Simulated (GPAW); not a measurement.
Runs of GPAW 26.7.0 on TaN. It takes space group P-6m2 (No. 187, hexagonal). Conventional cell: a = 2.938 Å, b = 2.938 Å, c = 2.883 Å, α = 90.00°, β = 90.00°, γ = 120.00°. Ta (site symmetry -6m2) has 6 N at 2.23 Å as nearest neighbours. Around N (site symmetry -6m2) lie 6 Ta at 2.23 Å. 

```csv
task,level,potentials or basis,cell,k mesh,cutoff (eV),smearing,maxiter,convergence,optimizer,fmax,max steps,gap on the mesh (eV),pressure (GPa),V0 of scaled cells (Å³/atom),relaxed volume (Å³/atom),B0 (GPa)
single point,r2SCAN,"GPAW PAW data sets (gpaw-data 1.2.1), pw",as given,8 × 8 × 7,600,fermi-dirac 0.05 eV,120,default,-,-,-,none,-5.6,-,-,-
relaxation of cell and atoms,PBEsol,"PAW data sets generated in the run's folder for this functional, pw",relaxed,9 × 9 × 8,800,fermi-dirac 0.05 eV,150,density=1e-05 forces=0.0001,BFGS,0.02 eV/Å,60,none,0.0,-,10.62,-
relaxation of cell and atoms,PBEsol+D3(BJ),"PAW data sets generated in the run's folder for this functional, pw",relaxed,9 × 9 × 8,800,fermi-dirac 0.05 eV,150,density=1e-05 forces=0.0001,BFGS,0.02 eV/Å,60,none,-0.1,-,(c),-
equation of state,LDA,"the program's PAW data sets (release 1.2.1) made for this functional, pw",as given,8 × 8 × 7,800,fermi-dirac 0.05 eV,150,-,-,-,-,-,-,(a),-,382
single point,PBEsol,"PAW data sets generated in the run's folder for this functional, pw",as given,10 × 10 × 9,800,fermi-dirac 0.05 eV,150,-,-,-,-,none,-5.0,-,-,-
single point,PBEsol,"PAW data sets generated in the run's folder for this functional, pw",as given,10 × 10 × 9,800,gaussian 0.05 eV,150,-,-,-,-,none,-5.0,-,-,-
band structure,LDA,"the program's PAW data sets (release 1.2.1) made for this functional, pw",as given,8 × 8 × 7,800,fermi-dirac 0.05 eV,150,-,-,-,-,-,-13.0,-,-,-
band structure,PBEsol,"PAW data sets generated in the run's folder for this functional, pw",as given,8 × 8 × 7,800,fermi-dirac 0.05 eV,150,-,-,-,-,-,-5.0,-,-,-
relaxation of cell and atoms,PBEsol+D3,"PAW data sets generated in the run's folder for this functional, pw",relaxed,9 × 9 × 8,800,fermi-dirac 0.05 eV,150,density=1e-05 forces=0.0001,BFGS,0.02 eV/Å,60,none,0.0,-,10.50,-
equation of state,PBEsol,"PAW data sets generated in the run's folder for this functional, pw",as given,10 × 10 × 9,800,fermi-dirac 0.05 eV,150,-,-,-,-,-,-,(b),-,363
single point,LDA,"the program's PAW data sets (release 1.2.1) made for this functional, pw",as given,10 × 10 × 9,800,gaussian 0.02 eV,150,-,-,-,-,none,-13.0,-,-,-
relaxation of cell and atoms,BLYP+D4,"PAW data sets generated in the run's folder for this functional, pw",relaxed,10 × 10 × 9,800,gaussian 0.1 eV,150,density=1e-05 forces=0.0001,FIRE,0.05 eV/Å,40,none,0.3,-,10.89,-
```

Alike in all rows: no spin polarisation.

Q: Estimate the missing entries.

A: (a) 10.41; (b) 10.64; (c) 10.42.

Caveats: the real-space grid changes only in steps as the cell moves (some runs); pairwise dispersion overbinds metals, which lowers pressure and volume (some runs); the cell was scaled at fixed shape and fractional positions, which overstates the stiffness of a crystal with free parameters, most of all of layers and chains (some runs); the cutoff is short for stress and forces, so pressures can be off by a GPa or more (some runs); the PAW data sets were made with another functional, which shifts forces and pressure a little (some runs).

A k mesh can miss the band edges, and the runs leave out spin-orbit coupling on Ta.

A gap of «none» marks a metal or a gap under the smearing width.

Not every run made on this cell is shown here.

Timing: 12 timed runs behind this (inputs of 2 atoms) took 15 s to 2.6 min of wall time each (median 47 s), on one thread of various AMD EPYC, Arm Neoverse and Intel Xeon processors. Among them: LDA single point, 15 s; PBEsol single point (2 runs), 19 to 35 s each; LDA band structure, 45 s; PBEsol+D3(BJ) cell relaxation, 61 s; BLYP+D4 cell relaxation, 70 s; PBEsol equation of state, 2.6 min. This isn't a like-for-like benchmark. The hosts were shared with other jobs.
